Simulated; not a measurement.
Input file of a DFT run on FeS2 with the program:

```yaml
crystal:
  lattice:
    - [4.4391533398, 0.0, 0.0]
    - [0.0, 5.4096863113, 0.0]
    - [0.0, 0.0, 3.3898533719]
  atoms:
    - { symbol: Fe, position: [0.0, 0.0, 0.0], spin: 0.05, spin_axis: [0.0, 0.0, 1.0] }
    - { symbol: Fe, position: [0.5, 0.5, 0.5], spin: 0.05, spin_axis: [0.0, 0.0, 1.0] }
    - { symbol: S, position: [0.2062414645, 0.3751778809, 0.0] }
    - { symbol: S, position: [0.7937585355, 0.6248221191, 0.0] }
    - { symbol: S, position: [0.7062414645, 0.1248221191, 0.5] }
    - { symbol: S, position: [0.2937585355, 0.8751778809, 0.5] }
basis:
  ecutwfc: 420
  ecutrho_ratio: 4
kpoints:
  mp_grid: { grid: [6, 4, 8] }
  band_path:
    path:
      - [[0.0, 0.0, 0.0], [0.5, 0.0, 0.0], [0.5, 0.5, 0.0], [0.0, 0.5, 0.0], [0.0, 0.0, 0.0], [0.0, 0.0, 0.5], [0.5, 0.0, 0.5], [0.5, 0.5, 0.5], [0.0, 0.5, 0.5], [0.0, 0.0, 0.5]]
      - [[0.5, 0.0, 0.0], [0.5, 0.0, 0.5]]
      - [[0.0, 0.5, 0.0], [0.0, 0.5, 0.5]]
      - [[0.5, 0.5, 0.0], [0.5, 0.5, 0.5]]
    npoints: 10
hamiltonian:
  xc: pbe
scf:
  occupations: { method: gaussian, width: 0.05 }
  lower_state_search: "off"
  n_extra_bands: 38
output:
  forces: true
  stress: true
  eigenvalues: true
  populations: true
  dos: { projected: true, de: 0.02, nscf_kmesh: { grid: [9, 6, 12] } }
  bader: false
  write_density: true
  write_potential: true
  elf: true
  volumetric_format: npy
magnetization:
  noncollinear: true
  spin_orbit: true
checkpoint:
  read: start.run
```

Launched as:
```sh
dft run input.yaml --threads 4 --pin off --max-ram 7168MiB --backend cpu --events-out ev --progress --plain --runs-dir out
```

The folder start.run holds the converged state of an earlier run on the same cell; the run starts from that state's density and uses only the symmetry operations that the state has.

The chain of runs began from a cell as deposited in COD, expanded in volume.

Problem. Predict the main results.

Solution. Pressure 0.0 GPa, gap on the mesh 0.88 eV, no spin moment left (PBE+SOC).

Problem. About how long does the run take on 4 threads of Arm Neoverse V2, with other jobs on the host, and how much memory does it need?

Solution. About 3.4 min, with a peak of 1.7 GiB.

What the program printed, in part:

```
scf.n_extra_bands = 38 over 56 filled bands (N_el = 56.0): the run solves 94 bands
Pseudopotentials: kind: paw_fr
Pseudopotential: Fe, paw_fr, valence charge 16, recommended cutoff 420 eV (normal), Fe.paw#standard-fr
Pseudopotential: S, paw_fr, valence charge 6, recommended cutoff 420 eV (normal), S.paw#standard-fr
Crystal: 6 atoms, lattice volume = 81.405 Å³
Basis set: ecut = 420 eV, 1603 PW (Γ), exchange–correlation on 60×80×48 points (8 copies of the dense FFT grid, shifted against one another)
Bands: 94, of which v1, the nominal top of the filled ones, is band 56 counted from 1 (55 counted from 0)
Symmetry: 4 space group operations + 4 with time reversal
Magnetic group: BNS 58.397 (UNI 495), of the structure as read, at distance tolerance 4.3e-5 Å
k-points: 60 of 192 (time reversal used)
Projection manifold: j_resolved (fully-relativistic pseudo-atomic orbitals)
Initial density: read from a saved state, or passed on in memory by an earlier SCF of this step, an earlier step, the calling program or the single point that the run made first
Starting moments: Σ|m| = 0.1 μB on 2 of 6 sites; this step starts from the density that it was given
Initial wavefunctions: pseudopotential atomic-orbital guess
Functional: x = pbe(κ = 0.804, μ = 0.21951), c = pbe(β = 0.06672)
iter 1 solved again at ethr=2.36e-7 eV; its pass at ethr=3.10e-3 eV (dr2=1.32e-4 eV) is discarded
```

SCF trace (energy estimate counted from the last row):
```
iteration  ΔE (eV)  density residual (eV)   M (μB)
        1  3.0e-06               3.02e-10  5.83e-8
        2    0.000               1.90e-10  2.68e-9
        3    0.000               1.13e-10  2.37e-9
```

```
SCF 1 converged in 3 iterations: F = -12572.839297 eV  dr2 = 1.13e-10
NSCF: frozen V_eff on 124 k-points
NSCF: frozen V_eff on 140 k-points
SCF converged after 3 iterations
Magnetization: |M| = 0.0000 μB,  M = ( 0.0000,  0.0000, +0.0000) μB
Absolute magnetization: 0.0000 μB (∫|m|, with the PAW one-centre terms)
  site 0: m = (+0.0000,  0.0000,  0.0000) μB, |m| = 0.0000 μB  (R = 0.92 Å)
  site 1: m = ( 0.0000,  0.0000,  0.0000) μB, |m| = 0.0000 μB  (R = 0.92 Å)
  site 2: m = ( 0.0000, +0.0000, +0.0000) μB, |m| = 0.0000 μB  (R = 0.92 Å)
  site 3: m = (+0.0000,  0.0000, +0.0000) μB, |m| = 0.0000 μB  (R = 0.92 Å)
  site 4: m = (+0.0000,  0.0000, +0.0000) μB, |m| = 0.0000 μB  (R = 0.92 Å)
  site 5: m = ( 0.0000, +0.0000, +0.0000) μB, |m| = 0.0000 μB  (R = 0.92 Å)
Free energy (F): -12572.839297 eV
E sigma→0 (E₀):  -12572.839297 eV
Fermi energy:    12.917395 eV
--- Per-component energies (eV) ---
  E_band       = -490.661074
  E_kinetic    = 1145.656758
  E_local      = -6171.890923  (includes V_loc(G=0)·N_el)
  E_nonlocal   = 540.286433
  E_hartree    = 2633.021650
  E_xc         = -629.929512
  E_vxc        = -661.677572  (∫ρ·V_xc dr)
  E_paw        = -5128.911056  (= ΣΔE_a)
  E_vpaw       = -609.080328  (= ΣTr[D̂ρ^β])
  E_aug_tail   = 0.001659  (compensation charges beyond the density's cutoff)
  E_ewald      = -4961.074306
  E_smearing   =  0.000000  (= −TS)
--- Forces (eV/Å), atoms counted from 1 ---
  atom   1  Fe     0.00000000     0.00000000     0.00000000
  atom   2  Fe     0.00000000     0.00000000     0.00000000
  atom   3  S      0.00126462     0.00041273     0.00000000
  atom   4  S     -0.00126462    -0.00041273     0.00000000
  atom   5  S      0.00126462    -0.00041273     0.00000000
  atom   6  S     -0.00126462     0.00041273     0.00000000
--- Stress (GPa, compression-positive) ---
        0.015001       0.000000       0.000000
        0.000000       0.012081       0.000000
        0.000000       0.000000      -0.008075
  P = ⅓ Tr σ = 0.0063 GPa (0.063 kbar)
--- Löwdin populations: 6 sites ---
  site symbol       q [e]
     0     Fe     15.7094
     1     Fe     15.7094
     2      S      5.9815
     3      S      5.9815
     4      S      5.9815
     5      S      5.9815
```

Semilocal functionals underestimate band gaps, commonly by a third or more. The starting moments died out; a magnetic state reached from other starts isn't excluded.
